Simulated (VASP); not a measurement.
Crystal: CsH.

```xyz
2
Lattice="3.8184 0.0000 0.0000 0.0000 3.8184 0.0000 0.0000 0.0000 3.8184" Properties=species:S:1:pos:R:3 pbc="T T T"
Cs    0.0000    0.0000    0.0000
H     1.9092    1.9092    1.9092
```

The cell comes from a database or a generator and needn't be the stable form of this composition.

Program: VASP 6.6.1. Alike in all runs: no spin polarisation; cell as given; k mesh 7 × 7 × 7; cutoff (eV) 520.

**Question.** Order these runs on this cell by their pressure, lowest first.
A. level TPSS+TS; potentials or basis VASP PAW PBE potentials, release 64 (Cs_sv, H); smearing tetrahedron; other keys LASPH = no; ALGO = Conjugate
B. level RPBE+D3(BJ); potentials or basis VASP PAW PBE potentials, release 64 (Cs_sv, H); smearing gaussian 0.01 eV
C. level PBE; potentials or basis VASP PAW PBE potentials, release 54 (Cs_sv, H); smearing gaussian 0.1 eV

**Answer.** A (-22.2 GPa), B (-6.2 GPa), C (0.4 GPa).

Caveats: the PAW data sets were made with another functional, which shifts forces and pressure a little (some runs); so large a pressure means that the cell lies far from this level's equilibrium, or that cutoff or potentials fall short (some runs); the potentials were made for another functional, which shifts forces and pressure (some runs).

Run times: 3 timed runs behind this (inputs of 2 atoms) needed 4.5 to 23 s of wall time each, on one MPI rank of Intel Xeon 6975P-C (Granite Rapids). For example: PBE single point, 6.3 s. The hosts were shared, so the times are rough.
